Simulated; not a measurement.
TePd:

```xyz
4
Lattice="4.1521 0.0000 0.0000 -2.0760 3.5958 0.0000 0.0000 0.0000 5.6719" Properties=species:S:1:pos:R:3 pbc="T T T"
Te    2.0761    1.1986    4.2539
Te    0.0000    2.3972    1.4180
Pd    0.0000    0.0000    2.8359
Pd    0.0000    0.0000    0.0000
```

- Program: an electronic-structure code
- Task: relaxation of cell and atoms
- Functional: revPBE
- Potentials or basis: built-in PAW
- Cutoff: 420 eV (not typed: the program's choice for these potentials)
- k mesh: 7 × 7 × 5
- Occupations: fermi-dirac, width 0.05 eV
- Spin: no spin polarisation

At the start: volume 21.17 Å³/atom.

Task: How do energy, volume and symmetry change on relaxing?

Result: It ends after 4 steps and the volume is 22.51 Å³/atom (+6.3 %); space group P6_3/mmc (No. 194, to 0.05 Å).

The path:
| step | energy change (eV) | largest force (eV/Å) | volume (Å³) |
| --- | --- | --- | --- |
| 1 | 0.0000 | 0.0000 | 84.68 |
| 2 | -0.0973 | 0.0000 | 90.92 |
| 3 | -0.1000 | 0.0000 | 90.05 |
| 4 | -0.1014 | 0.0000 | 90.05 |

Final structure:
```xyz
4
Lattice="4.2374 0.0000 0.0000 -2.1187 3.6697 0.0000 0.0000 0.0000 5.7911" Properties=species:S:1:pos:R:3 pbc="T T T"
Te    2.1187    1.2232    4.3433
Te    0.0000    2.4465    1.4478
Pd    0.0000    0.0000    2.8956
Pd    0.0000    0.0000    0.0000
```

Caveat: the plane-wave basis is chosen anew once the cell has moved, so the energies of steps on either side of that aren't comparable; the PAW data sets come from PBE, with cores solved anew for the run's functional, which leaves a small shift of forces and pressure.

Cost: the revPBE cell relaxation behind this (4 atoms in its input) took 3.7 s (wall time) on 2 threads of AMD EPYC 9R45 (Zen 5), with a peak memory of 0.45 GiB. Launch command: `dft run input.yaml --threads 2 --pin off --max-ram 5632MiB --backend cpu --events-out ev --progress --plain --runs-dir out`. The host was shared, and the program was a development build.
